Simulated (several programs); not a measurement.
# What each method gives for NaOH (Cmcm)

A 6-atom cell of NaOH (Cmcm) from a materials database, relaxed with r2SCAN+rVV10 in the unnamed code, was computed with several methods. The symmetry is Cmcm (No. 63, orthorhombic); conventional cell a = 3.367 Å, b = 10.852 Å, c = 3.356 Å, 10.22 Å³ an atom. Around Na lie 5 O at 2.28–2.40 Å; around H lie 1 O at 0.96 Å; around O lie 1 H at 0.96 Å and 5 Na at 2.28–2.40 Å. (Simulation; spin polarisation is off.)

Space group Cmcm (No. 63). a = 3.367 Å, b = 10.852 Å, c = 3.356 Å, α = 90.00°, β = 90.00°, γ = 90.00°
```
atom  site  symmetry       x       y       z
  Na    4c       m2m  0.5000  0.1597  0.7500
   H    4c       m2m  0.5000  0.4583  0.7500
   O    4c       m2m  0.0000  0.1304  0.2500
```

Gaps and times are for a single point on this cell; volume and bulk modulus come from each method's own relaxation or energy curve at fixed shape, which is too stiff where a cell has free coordinates or axes. Times are rough, from shared hosts (AMD EPYC 7R43 64-Core Processor; Arm Neoverse V2). A dagger marks a closed or tiny gap in a crystal that DFT finds insulating: a failure of the method or a wrong SCF state. A double dagger marks a value from a curve with shape and coordinates held. A star marks a curve whose lowest point is an end point. PM6 (MOPAC), PM7 (MOPAC), GFN1-xTB (tblite), GFN2-xTB (tblite) treat a cluster of cells at its zone centre, which samples few k points: where these miss a band edge, the gap comes out too large for that reason alone. Gaps from k meshes are read at a limited set of points (mesh, symmetry points, PBE's band edges), so each method's own least gap may be somewhat smaller. xTB and the PM methods were fitted mostly to molecules, and can miss a solid's gap by electronvolts. Minimal bases can be far off for gaps. Times of the plane-wave ladder aren't listed, since it ran on unlike processors and cards. Curves at held shape can't give the bulk modulus of a layered or molecular crystal, so none is listed. d marks a direct gap, i an indirect one (no mark: not told apart), a dash a value that wasn't computed or didn't pass its checks.

```tsv
method	kind	gap (eV)	own volume (Å³/atom)	bulk modulus (GPa)	atoms computed	processor time
PBE-D3(BJ)	semilocal	–	10.33	–	6	–
r2SCAN+rVV10	semilocal	–	10.22	–	6	–
PBE-D4	semilocal	–	10.83	–	6	–
light PBE (260 eV and a coarse mesh)	light plane-wave	3.12 i	–	–	6	1.2 s
PM6 (MOPAC)	semi-empirical	11.99	–	–	cluster	–
PM7 (MOPAC)	semi-empirical	13.59	11.41*‡	–	cluster	–
GFN1-xTB (tblite)	tight binding	2.70	10.88‡	–	cluster	–
PBE	semilocal	3.19 d	–	–	6	–
LDA	semilocal	2.92 d	–	–	6	–
GFN2-xTB (tblite)	tight binding	0.00†	–	–	cluster	–
r2SCAN	semilocal	3.79 d	–	–	6	–
PBE/SZV (CP2K)	small basis	2.27 d	–	–	6	–
PBE/DZVP (CP2K)	small basis	3.17 d	–	–	6	–
HSE06	hybrid	4.91 d	–	–	6	–
PBE0	hybrid	5.65 d	–	–	6	–
r2SCAN0	hybrid	6.02 d	–	–	6	–
DDH-PBE0	hybrid	7.40 d	–	–	6	–
```

Against HSE06 (4.91 eV) and with closed or daggered gaps left aside, the nearest gap at the points sampled is that of PBE0 (+0.74 eV) and the farthest that of PM7 (MOPAC) (+8.68 eV). HSE06 is only a yardstick of convenience: for gaps this wide it usually falls short of measured ones, so a larger value can be the better one.

Runs without a result: GLLB-SC (GPAW) (single point, out of time).
